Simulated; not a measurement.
# Na$_{2}$H$_{4}$Pt, a database entry at a rescaled volume

```xyz
7
Lattice="-2.6594 2.6594 3.4315 2.6594 -2.6594 3.4315 2.6594 2.6594 -3.4315" Properties=species:S:1:pos:R:3 pbc="T T T"
H     1.1382    1.1382    0.0000
H     1.5212   -1.5212    3.4315
H     1.5212    1.5212    3.4315
H    -1.5212    1.5212    3.4315
Pt    0.0000    0.0000    0.0000
Na    0.0000    2.6594    1.7158
Na    2.6594    0.0000    1.7158
```

Single point with r2SCAN, no spin polarisation. Cutoff 500 eV, PAW datasets, 7×7×7 Γ-centred k mesh, fermi-dirac filling (width 0.1 eV).

(1) What is the character of the valence top and the conduction bottom?

(2) Is there a gap, and of what kind?

(3) What is the formation energy?

(4) Describe some of the short contacts.

Origin: a database entry at a rescaled volume. Caveats: no spin-orbit coupling, which can shift this gap by tenths of an eV.

Answers

(1) Within 0.7 eV of the edges, the states project mainly on Pt d (79 %) and H s (14 %) below the gap and on Na s (77 %) above it.

(2) The gap is 2.52 eV, indirect (the least direct gap found is 2.53 eV).

(3) -0.43 eV an atom against the elements' usual phases (free molecules for gases, crystals otherwise, with no correction for O₂ or N₂), so it is bound against them; other compounds may still compete. Relaxing would lower it.

(4) H–Pt at 1.61 Å: least valence density 1.00 e/Å³ and ELF 0.51 there. Na–H at 2.56 Å: least valence density 0.06 e/Å³ and ELF 0.02 there, a closed-shell (ionic or weak) contact. These are pseudo-fields; inside the PAW spheres they differ from the all-electron ones.

Time and hardware: the run behind this (7 atoms in its input) needed 88 s of wall time on one thread (processor not recorded). The program was a development build.
